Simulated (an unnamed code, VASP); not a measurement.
# B26P27 (V_B) in two plane-wave programs, part 2 of 2

Wanted: the spread between two codes on one cell, functional and k mesh. Of the first pair: The structure shown is the start of the unnamed-code relaxation below; VASP solves that cell, so the two are compared at the walk's first step.

VASP 6.6.1 and the unnamed code.

So far: Set-up; the unnamed code: relaxation, r2SCAN.

### 3. VASP: single point, r2SCAN, start cell, pair 1

Level of this step: r2SCAN; plane waves and PAW (B, P) (VASP).

The same cell, functional and mesh now go to VASP, with its own data sets.

Lines of VASP's logs that name or quote its potential files are left out.

The input, INCAR:

```
SYSTEM = B26P27
PREC = Accurate
ENCUT = 460
EDIFF = 1E-06
NELM = 120
ISMEAR = 0
SIGMA = 0.01
LREAL = Auto
ALGO = Normal
METAGGA = R2SCAN
LASPH = .TRUE.
NELECT = 212
NBANDS = 144
LORBIT = 11
LWAVE = .FALSE.
LCHARG = .FALSE.
ISIF = 2
ISYM = 0
GGA_COMPAT = .FALSE.
EFERMI = MIDGAP
LMIXTAU = .TRUE.
KPAR = 4
```

The input, POSCAR:

```
B26P27
1.0
    0.0000000000      6.8045562257      6.8045562257
    6.8045562257      0.0000000000      6.8045562257
    6.8045562257      6.8045562257      0.0000000000
B P
26 27
Direct
    0.0039328061      0.9960092916      0.0033903754
    0.0030557467      0.9956360123      0.3375056247
    0.0014305856      0.9986833087      0.6716200658
    0.0037123655      0.3284193599      0.9978310121
    0.9995541958      0.3304451349      0.3394665902
    0.9999947094      0.3287976358      0.6723364240
    0.0031885253      0.6665562528      0.0028812312
    0.9993837952      0.6722012205      0.3332073283
    0.0024433629      0.6707890785      0.6655603760
    0.3277863282      0.0016023822      0.0045096989
    0.3295385365      0.9978205045      0.3334053573
    0.3389127701      0.9963581754      0.6676629378
    0.3292186773      0.3352283271      0.0050473534
    0.3386943870      0.3283513172      0.3335687038
    0.3286218713      0.3354586139      0.6645003509
    0.3387345807      0.6655301756      0.0005541140
    0.3345933114      0.6647810452      0.3287138684
    0.3359499024      0.6608275177      0.6702601681
    0.6683936247      0.0026721801      0.9936655678
    0.6635041067      0.9971448542      0.3333645758
    0.6709408885      0.9941690540      0.6679511270
    0.6631212015      0.3299733922      0.0052264246
    0.6648025749      0.3382459375      0.3351058356
    0.6712421572      0.6657546576      0.0017401576
    0.6714839805      0.6686170779      0.3313778923
    0.6717625439      0.6615105895      0.6658482713
    0.2534453303      0.2513388005      0.2514083128
    0.2550529296      0.2503991360      0.5831995311
    0.2473143647      0.2563173030      0.9152233141
    0.2535043349      0.5775742561      0.2528600607
    0.2442899941      0.5858371755      0.5827025112
    0.2470978186      0.5840009059      0.9131672653
    0.2474809443      0.9223894684      0.2506078197
    0.2443702344      0.9211699914      0.5847285066
    0.2544322425      0.9110978430      0.9160750963
    0.5878520755      0.2451621303      0.2524088924
    0.5793087557      0.2537327847      0.5800281266
    0.5857761870      0.2534475347      0.9106561537
    0.5788104866      0.5875965114      0.2528982704
    0.5776495733      0.5826666528      0.5857741295
    0.5797794697      0.5888317867      0.9178438377
    0.5885610122      0.9116789243      0.2508176056
    0.5833529577      0.9200353105      0.5859349042
    0.5880572321      0.9167940264      0.9110871149
    0.9178438377      0.2454240871      0.2552974716
    0.9113129195      0.2503710666      0.5883525490
    0.9130593229      0.2462790290      0.9207066989
    0.9211805726      0.5776006355      0.2505318412
    0.9190170957      0.5880719282      0.5804549730
    0.9211674931      0.5860737817      0.9131070115
    0.9127424029      0.9187934955      0.2468703240
    0.9125044741      0.9195954582      0.5802532699
    0.9154009157      0.9151305087      0.9228690001
```

The input, KPOINTS:

```
Points of the shifted mesh
8
Reciprocal
 0.2500000000  0.2500000000  0.2500000000 1
 0.2500000000  0.2500000000  0.7500000000 1
 0.2500000000  0.7500000000  0.2500000000 1
 0.2500000000  0.7500000000  0.7500000000 1
 0.7500000000  0.2500000000  0.2500000000 1
 0.7500000000  0.2500000000  0.7500000000 1
 0.7500000000  0.7500000000  0.2500000000 1
 0.7500000000  0.7500000000  0.7500000000 1
```

PAW data sets: B and P (PBE family, release 64).

Command:

```
$ mpirun -np 8 vasp_std
```

Numbers of over 12 decimals in the logs are rounded to 6 here.

The program printed:

```text
[banner, memory and clock lines left out]
running    8 mpi-ranks, on    1 nodes
[...]
|                                                                             |
|           W    W    AA    RRRRR   N    N  II  N    N   GGGG   !!!           |
|           W    W   A  A   R    R  NN   N  II  NN   N  G    G  !!!           |
|           W    W  A    A  R    R  N N  N  II  N N  N  G       !!!           |
|           W WW W  AAAAAA  RRRRR   N  N N  II  N  N N  G  GGG   !            |
|           WW  WW  A    A  R   R   N   NN  II  N   NN  G    G                |
|           W    W  A    A  R    R  N    N  II  N    N   GGGG   !!!           |
|                                                                             |
|     For optimal performance we recommend to set                             |
|       NCORE = 2 up to number-of-cores-per-socket                            |
|     NCORE specifies how many cores store one orbital (NPAR=cpu/NCORE).      |
|     This setting can greatly improve the performance of VASP for DFT.       |
[...]
DAV:   5    -0.511360823902E+03   -0.37627E-01   -0.37540E-01  2864   0.125E+00BRMIX: very serious problems
 the old and the new charge density differ
 old charge density:   213.00000 new  212.00000
BRMIX: very serious problems
 the old and the new charge density differ
 old charge density:   213.00000 new  212.00000
BRMIX: very serious problems
 the old and the new charge density differ
 old charge density:   213.00000 new  212.00000
BRMIX: very serious problems
 the old and the new charge density differ
 old charge density:   213.00000 new  212.00000
    0.406E+01
DAV:   6    -0.482391066509E+03    0.28970E+02   -0.29815E+01  2624   0.117E+01    0.243E+01
DAV:   7    -0.456165264697E+03    0.26226E+02   -0.67458E+00  2848   0.612E+00    0.628E+00
DAV:   8    -0.460573064829E+03   -0.44078E+01   -0.86785E+00  2504   0.728E+00    0.266E+00
DAV:   9    -0.461879482735E+03   -0.13064E+01   -0.13752E+00  2560   0.342E+00    0.151E+00
[...]
DAV:  18    -0.461911632200E+03    0.25567E-06   -0.11301E-05  2704   0.123E-02    0.778E-03
DAV:  19    -0.461911628864E+03    0.33365E-05   -0.44329E-06  2408   0.767E-03    0.351E-03
DAV:  20    -0.461911628570E+03    0.29396E-06   -0.90398E-07  1416   0.349E-03
   1 F= -.46191163E+03 E0= -.46191163E+03  d E =-.728240E-53
```

OUTCAR, selected parts (step 3):

```text
  Total      -14.3160827    -12.1053101    -15.2445089      0.3017325      1.7709984     -2.9369690
  in kB      -36.4003336    -30.7791827    -38.7609671      0.7671905      4.5029729     -7.4675911
  external PRESSURE =     -35.3134945 kB  Pullay stress =       0.0000000 kB

 POSITION                                       TOTAL-FORCE (eV/Angst)
 -----------------------------------------------------------------------------------
      6.80047      0.04983      6.80416        -0.263623     -0.812465      0.032952
      9.07144      2.31737      6.79565         0.023006     -1.370329     -0.209892
     11.36567      4.57981      6.80533         0.355658     -1.094366     -0.947125
      9.02455      6.81506      2.26001         1.184931     -0.317018     -0.140704
      4.55845      9.11144      9.05006        -0.090067     -0.322033     -0.121398
      6.81227     11.37947      9.04184         0.218082     -0.800304      0.405082
      4.55522      0.04130      4.55732        -0.264975     -0.667994     -0.496402
      6.84136      9.06769     11.37439        -1.003742      0.183364     -0.482143
      9.09327      4.54547      4.58105         0.133171     -0.680952     -0.646883
      0.04159      2.26113      2.24134        -0.768852     -0.194128      0.998850
      9.05840      4.51104      9.03209         0.550041      0.954273      1.065058
     11.32293      6.84930      9.08593         0.444589     -0.670207     -0.166863
      2.31543      2.27453      4.52127        -0.913966     -0.631530      0.648230
      4.50407      4.57445      4.53895         0.537155      0.181014      0.145372
[...]
-----------------------------------------------------------------------------------
    total drift:                               -0.001489      0.018445     -0.005494

  FREE ENERGIE OF THE ION-ELECTRON SYSTEM (eV)
  ---------------------------------------------------
  free  energy   TOTEN  =      -461.9116285696 eV

  energy  without entropy=     -461.9116285696  energy(sigma->0) =     -461.91162857

[... 2 further parts left out ...]
```

The cell is charged against a uniform background.

The run ends at a pressure of -3.53 GPa, with forces up to 1.9 eV/Å.

### 4. Comparison

Known differences besides the potentials themselves: VASP keeps PBE cores, the unnamed code makes them for the functional; fixed occupations in the unnamed code, narrow Gaussian smearing in VASP; the cutoff is 500 eV in the unnamed code and 460 eV in VASP (PREC = Accurate, projectors in real space). Total energies have different zeros and are not compared.

Forces on 10 of the 53 atoms, those with the largest forces and the largest differences (eV/Å; atoms numbered as in POSCAR):

```csv
atom,"unnamed code x, y, z","VASP x, y, z"
P28,"-0.821, -0.580, -1.383","-0.821, -0.574, -1.378"
P32,"0.815, 1.644, 0.616","0.814, 1.641, 0.615"
P33,"-1.357, 0.119, -0.930","-1.352, 0.115, -0.932"
P38,"0.679, 0.435, -0.716","0.710, 0.463, -0.738"
P40,"-0.027, 0.288, 1.405","-0.002, 0.259, 1.424"
P41,"-1.192, 1.211, 0.183","-1.192, 1.209, 0.179"
P42,"0.865, -1.573, -0.304","0.876, -1.566, -0.303"
P43,"-1.506, -0.566, -0.600","-1.505, -0.574, -0.599"
P46,"-0.306, 0.917, 0.528","-0.337, 0.943, 0.558"
P52,"0.145, 1.726, 0.602","0.142, 1.727, 0.597"
```

The forces differ by 8.2 meV/Å r.m.s., which is 1.2 % of the r.m.s. force of 0.708 eV/Å (both taken over all components). The cell carries a charge of +1 e against a uniform background, so its pressure also hangs on how the neutralising background is counted, and in a defect's cell a gap may be the spacing between its levels.

### 5. The unnamed code: relaxation, r2SCAN

This run makes the geometry at which the two programs are then compared.

The structure compared here is the end of the unnamed-code relaxation.

This is the run of step 2 again, met here at its other cell.

### 6. VASP: single point, r2SCAN, relaxed atoms in a fixed cell, pair 2

The same cell, functional and mesh now go to VASP, with its own data sets.

INCAR is that of step 3.

The input, POSCAR:

```
B26P27
1.0
    0.0000000000      6.8045562300      6.8045562300
    6.8045562300      0.0000000000      6.8045562300
    6.8045562300      6.8045562300      0.0000000000
B P
26 27
Direct
    0.0003558943      0.9997861688      0.0007145865
    0.0004703625      0.9996353638      0.3340664695
    0.9979238706      0.0000966659      0.6684941914
    0.0004213160      0.3331867066      0.0007353893
    0.9979749871      0.3340467759      0.3345035911
    0.9982368954      0.3340711083      0.6685028487
    0.0003744785      0.6663503630      0.0007001739
    0.0003903090      0.6663301704      0.3341530669
    0.0004233835      0.6663525949      0.6675711693
    0.3336920119      0.9996751569      0.0008137373
    0.3336151479      0.9995440317      0.3339677176
    0.3335781164      0.9995568671      0.6678839430
    0.3341585644      0.3340648821      0.9983044445
    0.3336383206      0.3334676436      0.3339485434
    0.3333750012      0.3339612780      0.6683780771
    0.3338444138      0.6663400085      0.0006993023
    0.3337378276      0.6664000524      0.3340485620
    0.3341613954      0.6638814427      0.6684657713
    0.6681255540      0.0001187121      0.9983266032
    0.6675246860      0.9995649337      0.3339430990
    0.6680318407      0.9993135979      0.6683799610
    0.6681476487      0.3341252254      0.9985520789
    0.6680395096      0.3339861752      0.3336998473
    0.6672568087      0.6663745442      0.0007332544
    0.6681709532      0.6638895341      0.3344842003
    0.6681734600      0.6641871887      0.6684686221
    0.2513737979      0.2488233384      0.2516763683
    0.2508334179      0.2489684420      0.5833304806
    0.2502641324      0.2491234641      0.9177403872
    0.2502268285      0.5836355623      0.2505676444
    0.2502750222      0.5833188267      0.5834833854
    0.2502211228      0.5833968113      0.9178513285
    0.2503266540      0.9161849066      0.2506530786
    0.2512970432      0.9173144286      0.5832000537
    0.2501885132      0.9161894090      0.9180639569
    0.5830619131      0.2489428568      0.2511053965
    0.5789847327      0.2449401116      0.5793620185
    0.5811043181      0.2471068820      0.9263425503
    0.5831731499      0.5834041023      0.2505911660
    0.5812299131      0.5917240788      0.5814735118
    0.5833195277      0.5834831706      0.9178325682
    0.5828281408      0.9172634858      0.2517237790
    0.5829596053      0.9168123325      0.5833387743
    0.5831276733      0.9162297486      0.9178271777
    0.9174236411      0.2490755152      0.2505859814
    0.9259089926      0.2470301331      0.5815192951
    0.9174853649      0.2492230221      0.9178994060
    0.9175535199      0.5833789711      0.2505392260
    0.9175904284      0.5834165588      0.5836272803
    0.9171660862      0.5830608204      0.9174441887
    0.9176920149      0.9162324108      0.2505365503
    0.9174532689      0.9161882976      0.5835047254
    0.9174509222      0.9162188115      0.9178064501
```

KPOINTS is that of step 3.

Command:

```
$ mpirun -np 8 vasp_std
```

The program printed:

```text
[banner, memory and clock lines left out]
running    8 mpi-ranks, on    1 nodes
[...]
[... a notice as in an earlier step ...]

 [... a notice as in an earlier step ...]

 LDA part: xc-table for (None), standard interpolation
 POSCAR, INCAR and KPOINTS ok, starting setup
[...]
entering main loop
       N       E                     dE             d eps       ncg     rms          rms(c)
DAV:   1     0.510303326940E+03    0.51030E+03   -0.89741E+04  2304   0.123E+03
DAV:   2    -0.448746201468E+03   -0.95905E+03   -0.90638E+03  2784   0.221E+02
DAV:   3    -0.511461600270E+03   -0.62715E+02   -0.61764E+02  2840   0.533E+01
DAV:   4    -0.512844401844E+03   -0.13828E+01   -0.13708E+01  2864   0.849E+00
DAV:   5    -0.512887455630E+03   -0.43054E-01   -0.42913E-01  2832   0.131E+00BRMIX: very serious problems
 the old and the new charge density differ
 old charge density:   213.00000 new  212.00000
BRMIX: very serious problems
 the old and the new charge density differ
 old charge density:   213.00000 new  212.00000
BRMIX: very serious problems
 the old and the new charge density differ
 old charge density:   213.00000 new  212.00000
BRMIX: very serious problems
 the old and the new charge density differ
 old charge density:   213.00000 new  212.00000
    0.407E+01
DAV:   6    -0.483997525035E+03    0.28890E+02   -0.28952E+01  2592   0.115E+01    0.244E+01
DAV:   7    -0.456905819416E+03    0.27092E+02   -0.65519E+00  2888   0.606E+00    0.549E+00
DAV:   8    -0.460881779712E+03   -0.39760E+01   -0.95520E+00  2504   0.761E+00    0.243E+00
DAV:   9    -0.463467637947E+03   -0.25859E+01   -0.14922E+00  2552   0.363E+00    0.139E+00
[...]
DAV:  19    -0.463477641022E+03    0.62769E-05   -0.10703E-05  2528   0.119E-02    0.380E-03
DAV:  20    -0.463477643180E+03   -0.21578E-05   -0.94584E-07  1560   0.347E-03    0.314E-03
DAV:  21    -0.463477643813E+03   -0.63336E-06   -0.19018E-07  1368   0.122E-03
   1 F= -.46347764E+03 E0= -.46347764E+03  d E =-.282483E-78
```

From OUTCAR (step 6):

```text
  Total      -13.4204626    -13.4191781    -13.4107681      0.3120031      0.3054571      0.2910659
  in kB      -34.1231137    -34.1198476    -34.0984640      0.7933048      0.7766608      0.7400694
  external PRESSURE =     -34.1138084 kB  Pullay stress =       0.0000000 kB

 POSITION                                       TOTAL-FORCE (eV/Angst)
 -----------------------------------------------------------------------------------
      6.80796      0.00728      6.80552         0.002675      0.002042      0.002559
      9.07525      2.27637      6.80528        -0.001971     -0.000762      0.004128
      4.54946     11.33924      6.79109         0.002734     -0.002530     -0.001050
      2.27219      0.00787      2.27005        -0.000813     -0.001696     -0.002866
      4.54919      9.06693      9.06382         0.002427     -0.002038     -0.003710
      6.82207     11.34142      9.06576         0.001990     -0.002742     -0.004204
      4.53898      0.00731      4.53677        -0.000030      0.003479      0.001967
      6.80784      2.27642      4.53674         0.001414      0.000163      0.003640
      9.07676      4.54541      4.53711        -0.004146      0.001157     -0.000808
      6.80788      2.27616      9.07297         0.000753      0.000466     -0.001906
      9.07396      4.54261      9.07156        -0.000059     -0.006804     -0.001431
     11.34619      6.81450      9.07139         0.004421     -0.000160      0.000516
      9.06618      9.06682      4.54696         0.000997     -0.003843      0.004145
      4.54147      4.54263      4.53936         0.001906     -0.003899      0.005068
[...]
-----------------------------------------------------------------------------------
    total drift:                               -0.004783      0.031794     -0.012883

  FREE ENERGIE OF THE ION-ELECTRON SYSTEM (eV)
  ---------------------------------------------------
  free  energy   TOTEN  =      -463.4776438135 eV

  energy  without entropy=     -463.4776438135  energy(sigma->0) =     -463.47764381

[... 1 part as in an earlier step ...]

[... 1 further part left out ...]
```

The run ends at a pressure of -3.41 GPa, with forces up to 0.033 eV/Å.

### 7. Differences

Both answers:

```csv
quantity,unnamed code,VASP,difference
gap on the k mesh (eV),0.265,0.265,0.000
```

The largest component of a force difference here is 26 meV/Å. A gap on the mesh is an upper bound, since the band edges may lie between its points. The cell carries a charge of +1 e against a uniform background, so its pressure also hangs on how the neutralising background is counted, and in a defect's cell a gap may be the spacing between its levels.

### 8. Results

| Quantity | Value |
| --- | --- |
| r.m.s. force difference (single point, r2SCAN, start cell, pair 1) | 1.2 % of the r.m.s. force |
| difference in gap on the k mesh (single point, r2SCAN, relaxed atoms in a fixed cell, pair 2) | 1.8e-4 eV |
| r.m.s. force difference (single point, r2SCAN, relaxed atoms in a fixed cell, pair 2) | 6.5 meV/Å |

**Reading.** The r.m.s. force difference is 6.5 meV/Å (single point, r2SCAN, relaxed atoms in a fixed cell, pair 2), within the 12 meV/Å picked in this series as the mark of a large difference. How closely two codes agree says nothing of how well the functional describes the real material.

[Lines on the potential files, build, host, timing and source positions are cut from VASP's logs without a mark.]

[Logs are printed without paths, hosts, clocks, repeated set-up lines and the standing remarks that a program may print on its own settings, such as how far it seeks lower states.]

[Hosts, paths, dates, database ids (printed as entryN), source tags and the programs' standing remarks are cut or masked in the printed files.]

[VASP runs that did not converge can be left out without a line of their own.]
